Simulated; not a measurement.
A relaxation computed with an electronic-structure code, from input to last step.

```yaml
crystal:
  lattice:
    - [7.8211035531, 0.0, 0.0]
    - [0.0, 3.72261652, 0.0]
    - [-3.5564979687, 0.0, 9.8057017212]
  atoms:
    - { symbol: Ta, position: [0.2088641, 0.75, 0.69876021] }
    - { symbol: Ta, position: [0.7911359, 0.25, 0.30123979] }
    - { symbol: Ni, position: [0.59584864, 0.75, 0.09188177] }
    - { symbol: Ni, position: [0.40415136, 0.25, 0.90811823] }
    - { symbol: Ni, position: [0.96273063, 0.25, 0.56577746] }
    - { symbol: Ni, position: [0.03726937, 0.75, 0.43422254] }
    - { symbol: Te, position: [0.05783674, 0.25, 0.82751375] }
    - { symbol: Te, position: [0.94216326, 0.75, 0.17248625] }
    - { symbol: Te, position: [0.42806589, 0.25, 0.15944644] }
    - { symbol: Te, position: [0.57193411, 0.75, 0.84055356] }
    - { symbol: Te, position: [0.72790378, 0.75, 0.49430077] }
    - { symbol: Te, position: [0.27209622, 0.25, 0.50569923] }
basis:
  ecutwfc: 420
kpoints:
  mp_grid: { grid: [6, 10, 4] }
hamiltonian:
  xc: pbe
  dispersion: d3bj
scf:
  occupations: { method: gaussian, width: 0.1 }
output:
  forces: true
  stress: true
  eigenvalues: true
  write_density: true
  write_potential: true
  elf: true
  volumetric_format: npy
relax:
  adjacent_minimum: "off"
  f_tol: 0.005
  max_steps: 80
  cell: { stress_tol: 0.05 }
```

```bash
dft run input.yaml --threads 2 --pin off --max-ram 5120MiB --backend cpu --events-out ev --progress --plain --runs-dir out
```

All numbers below come from an electronic-structure code, DFT PBE+D3(BJ), scalar-relativistic, plane waves, PAW.

Of 8 frames 8 are shown, positions in Å and forces in eV/Å; the SCF threshold varies from step to step. Steps run on the plane waves of an earlier cell, with a Pulay correction in the pressure. The basis is chosen afresh for the last frame, the zero of the energies, and at times for earlier ones too; energy and pressure step there, also at an unchanged geometry. Spin polarisation was left out; whether the Ni atoms would carry moments isn't shown by this run.

```xyz
12
Lattice="7.8211 0.0000 0.0000 0.0000 3.7226 0.0000 -3.5565 0.0000 9.8057" Properties=species:S:1:pos:R:3:forces:R:3 pbc="T T T" step=1 free_energy_over_end_meV_per_atom=21.30 pressure_GPa=-0.98
Ta   -0.8516    2.7920    6.8518    0.0367    0.0000    0.0201
Ta    5.1162    0.9307    2.9539   -0.0367    0.0000   -0.0201
Ni    4.3334    2.7920    0.9010    0.0568    0.0000    0.0217
Ni   -0.0688    0.9307    8.9047   -0.0568    0.0000   -0.0217
Ni    5.5174    0.9307    5.5478   -0.0437    0.0000    0.0819
Ni   -1.2528    2.7920    4.2579    0.0437    0.0000   -0.0819
Te   -2.4907    0.9307    8.1144   -0.2223    0.0000    0.1529
Te    6.7553    2.7920    1.6913    0.2223    0.0000   -0.1529
Te    2.7809    0.9307    1.5635   -0.3405    0.0000    0.1030
Te    1.4837    2.7920    8.2422    0.3405    0.0000   -0.1030
Te    3.9350    2.7920    4.8470   -0.2698    0.0000    0.0275
Te    0.3296    0.9307    4.9587    0.2698    0.0000   -0.0275
12
Lattice="7.4739 0.0000 0.0942 0.0000 3.6440 0.0000 -3.2805 0.0000 9.5362" Properties=species:S:1:pos:R:3:forces:R:3 pbc="T T T" step=2 free_energy_over_end_meV_per_atom=2.11 pressure_GPa=0.18
Ta   -0.7101    2.7330    6.7081   -0.0993    0.0000    0.0442
Ta    4.9035    0.9110    2.9223    0.0993    0.0000   -0.0442
Ni    4.1499    2.7330    0.9408    0.0529    0.0000   -0.0876
Ni    0.0436    0.9110    8.6896   -0.0529    0.0000    0.0876
Ni    5.2988    0.9110    5.5173   -0.1734    0.0000    0.1250
Ni   -1.1054    2.7330    4.1132    0.1734    0.0000   -0.1250
Te   -2.4121    0.9110    7.9901    0.1577    0.0000   -0.1658
Te    6.6055    2.7330    1.6404   -0.1577    0.0000    0.1658
Te    2.5294    0.9110    1.5975   -0.0472    0.0000    0.0153
Te    1.6640    2.7330    8.0329    0.0472    0.0000   -0.0153
Te    3.6794    2.7330    4.8050    0.0789    0.0000   -0.0148
Te    0.5140    0.9110    4.8255   -0.0789    0.0000    0.0148
12
Lattice="7.4209 0.0000 0.1549 0.0000 3.6521 0.0000 -3.1804 0.0000 9.5368" Properties=species:S:1:pos:R:3:forces:R:3 pbc="T T T" step=3 free_energy_over_end_meV_per_atom=0.28 pressure_GPa=0.07
Ta   -0.6589    2.7391    6.7168    0.1333    0.0000    0.0127
Ta    4.8995    0.9130    2.9749   -0.1333    0.0000   -0.0127
Ni    4.1301    2.7391    0.9720    0.0365    0.0000   -0.0483
Ni    0.1105    0.9130    8.7196   -0.0365    0.0000    0.0483
Ni    5.2933    0.9130    5.5774   -0.1143    0.0000    0.0775
Ni   -1.0528    2.7391    4.1142    0.1143    0.0000   -0.0775
Te   -2.3333    0.9130    7.9856   -0.0092    0.0000    0.0198
Te    6.5739    2.7391    1.7061    0.0092    0.0000   -0.0198
Te    2.5155    0.9130    1.6350    0.0959    0.0000    0.0243
Te    1.7250    2.7391    8.0567   -0.0959    0.0000   -0.0243
Te    3.6836    2.7391    4.8593    0.0875    0.0000   -0.0360
Te    0.5569    0.9130    4.8324   -0.0875    0.0000    0.0360
12
Lattice="7.3837 0.0000 0.2067 0.0000 3.6637 0.0000 -3.0985 0.0000 9.5157" Properties=species:S:1:pos:R:3:forces:R:3 pbc="T T T" step=4 free_energy_over_end_meV_per_atom=-0.21 pressure_GPa=0.24
Ta   -0.6278    2.7478    6.7147   -0.0166    0.0000    0.0769
Ta    4.9130    0.9159    3.0077    0.0166    0.0000   -0.0769
Ni    4.1454    2.7478    0.9914   -0.0065    0.0000    0.0246
Ni    0.1398    0.9159    8.7309    0.0065    0.0000   -0.0246
Ni    5.2904    0.9159    5.6294   -0.0096    0.0000    0.0319
Ni   -1.0052    2.7478    4.0930    0.0096    0.0000   -0.0319
Te   -2.2979    0.9159    7.9910    0.0115    0.0000   -0.0359
Te    6.5831    2.7478    1.7314   -0.0115    0.0000    0.0359
Te    2.5421    0.9159    1.6665   -0.0238    0.0000    0.0596
Te    1.7431    2.7478    8.0558    0.0238    0.0000   -0.0596
Te    3.7212    2.7478    4.8833   -0.1395    0.0000    0.0084
Te    0.5640    0.9159    4.8390    0.1395    0.0000   -0.0084
12
Lattice="7.4067 0.0000 0.1923 0.0000 3.6664 0.0000 -3.1270 0.0000 9.5133" Properties=species:S:1:pos:R:3:forces:R:3 pbc="T T T" step=5 free_energy_over_end_meV_per_atom=-0.21 pressure_GPa=-0.23
Ta   -0.6421    2.7498    6.7119    0.0121    0.0000   -0.0040
Ta    4.9218    0.9166    2.9937   -0.0121    0.0000    0.0040
Ni    4.1496    2.7498    0.9826   -0.0074    0.0000    0.0152
Ni    0.1301    0.9166    8.7230    0.0074    0.0000   -0.0152
Ni    5.2801    0.9166    5.6175    0.1258    0.0000   -0.0819
Ni   -1.0003    2.7498    4.0881   -0.1258    0.0000    0.0819
Te   -2.3105    0.9166    7.9871   -0.0027    0.0000   -0.0084
Te    6.5903    2.7498    1.7184    0.0027    0.0000    0.0084
Te    2.5442    0.9166    1.6637    0.0180    0.0000    0.0098
Te    1.7355    2.7498    8.0418   -0.0180    0.0000   -0.0098
Te    3.7076    2.7498    4.8681    0.0453    0.0000   -0.0202
Te    0.5722    0.9166    4.8374   -0.0453    0.0000    0.0202
12
Lattice="7.3809 0.0000 0.1950 0.0000 3.6694 0.0000 -3.1118 0.0000 9.5116" Properties=species:S:1:pos:R:3:forces:R:3 pbc="T T T" step=6 free_energy_over_end_meV_per_atom=-0.49 pressure_GPa=0.03
Ta   -0.6356    2.7521    6.7125   -0.0009    0.0000    0.0081
Ta    4.9047    0.9174    2.9941    0.0009    0.0000   -0.0081
Ni    4.1343    2.7521    0.9859   -0.0040    0.0000   -0.0061
Ni    0.1348    0.9174    8.7207    0.0040    0.0000    0.0061
Ni    5.2752    0.9174    5.6130    0.0106    0.0000   -0.0069
Ni   -1.0061    2.7521    4.0936   -0.0106    0.0000    0.0069
Te   -2.3048    0.9174    7.9813   -0.0012    0.0000   -0.0004
Te    6.5739    2.7521    1.7253    0.0012    0.0000    0.0004
Te    2.5310    0.9174    1.6632    0.0050    0.0000   -0.0014
Te    1.7381    2.7521    8.0434   -0.0050    0.0000    0.0014
Te    3.6989    2.7521    4.8679   -0.0013    0.0000    0.0013
Te    0.5702    0.9174    4.8387    0.0013    0.0000   -0.0013
12
Lattice="7.3818 0.0000 0.1922 0.0000 3.6724 0.0000 -3.1158 0.0000 9.5132" Properties=species:S:1:pos:R:3:forces:R:3 pbc="T T T" step=7 free_energy_over_end_meV_per_atom=-0.49 pressure_GPa=-0.01
Ta   -0.6394    2.7543    6.7143    0.0004    0.0000   -0.0027
Ta    4.9054    0.9181    2.9911   -0.0004    0.0000    0.0027
Ni    4.1336    2.7543    0.9838   -0.0012    0.0000   -0.0027
Ni    0.1323    0.9181    8.7216    0.0012    0.0000    0.0027
Ni    5.2751    0.9181    5.6098    0.0003    0.0000   -0.0003
Ni   -1.0091    2.7543    4.0956   -0.0003    0.0000    0.0003
Te   -2.3080    0.9181    7.9814    0.0015    0.0000    0.0002
Te    6.5740    2.7543    1.7240   -0.0015    0.0000   -0.0002
Te    2.5317    0.9181    1.6616    0.0015    0.0000   -0.0008
Te    1.7342    2.7543    8.0438   -0.0015    0.0000    0.0008
Te    3.6991    2.7543    4.8656   -0.0003    0.0000   -0.0007
Te    0.5669    0.9181    4.8398    0.0003    0.0000    0.0007
12
Lattice="7.3818 0.0000 0.1922 0.0000 3.6724 0.0000 -3.1158 0.0000 9.5132" Properties=species:S:1:pos:R:3:forces:R:3 pbc="T T T" step=8 free_energy_over_end_meV_per_atom=0.00 pressure_GPa=-0.01
Ta   -0.6394    2.7543    6.7143    0.0005    0.0000   -0.0025
Ta    4.9054    0.9181    2.9911   -0.0005    0.0000    0.0025
Ni    4.1336    2.7543    0.9838   -0.0012    0.0000   -0.0027
Ni    0.1323    0.9181    8.7216    0.0012    0.0000    0.0027
Ni    5.2751    0.9181    5.6098   -0.0002    0.0000   -0.0002
Ni   -1.0091    2.7543    4.0956    0.0002    0.0000    0.0002
Te   -2.3080    0.9181    7.9814    0.0014    0.0000    0.0003
Te    6.5740    2.7543    1.7240   -0.0014    0.0000   -0.0003
Te    2.5317    0.9181    1.6616    0.0015    0.0000   -0.0010
Te    1.7342    2.7543    8.0438   -0.0015    0.0000    0.0010
Te    3.6991    2.7543    4.8656   -0.0006    0.0000   -0.0005
Te    0.5669    0.9181    4.8398    0.0006    0.0000    0.0005
```

The run took 19 min on 2 threads of Arm Neoverse V1, on a shared host, peak memory 2 GiB.

Spin–orbit coupling is left out, which can shift energies with elements as heavy as these.